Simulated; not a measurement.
# SiRu under changes of volume

One of the cells (12.399 Å³/atom); the others are scaled copies at fixed shape and fractional positions:

```
Ru Si
1.0
     2.91612    0.00000    0.00000
     0.00000    2.91612    0.00000
     0.00000    0.00000    2.91612
Ru Si
1 1
Direct
  0.00000 0.00000 0.00000
  0.50000 0.50000 0.50000
```

The cell comes from a database or a generator and needn't be the stable form of this composition.

```yaml
Program: an electronic-structure code
Functional: PBE0
Potentials_or_basis: built-in PAW
Cutoff: "420 eV (not typed: the program's choice for these potentials)"
k_mesh: 6 × 6 × 6
Occupations: fermi-dirac, width 0.05 eV
Spin: no spin polarisation
```

| volume (Å³/atom) | energy over the lowest point (meV/atom) | pressure (GPa) |
| --- | --- | --- |
| 11.655 | 28.25 | 16.4 |
| 11.903 | 8.70 | 9.0 |
| 12.151 | 0.00 | 2.4 |
| 12.399 | 1.00 | -3.6 |
| 12.647 | 10.69 | -8.9 |
| 12.895 | 28.17 | -13.6 |
| 13.143 | ? | ? |

Q: What does the run at 13.143 Å³/atom give?

A: Energy over the lowest point 52.60 meV/atom; pressure -17.9 GPa.

Worked out: A Birch-Murnaghan fit of order 3 (a polynomial in V^(-2/3)) to the other rows has its minimum at 12.25 Å³/atom with B0 = V·E''(V) = 296 GPa and B' = 4.5. It gives 52.62 meV/atom at 13.143 Å³/atom, against the run's 52.60, and -dE/dV = -17.9 GPa, against -17.9.

Energies are extrapolated to zero smearing.

Caveats: some runs use coarse meshes; the PAW data sets come from PBE, with cores solved anew for the run's functional, which leaves a small shift of forces and pressure; the thresholds are loose for stress.

Timing: 7 timed runs behind this (PBE0 single point; inputs of 2 atoms) took 11 to 20 s of wall time each (median 15 s), on one NVIDIA H100 GPU, with 2 threads of AMD EPYC 7R13 (Zen 3). The hosts were shared with other jobs. The program was a development build.
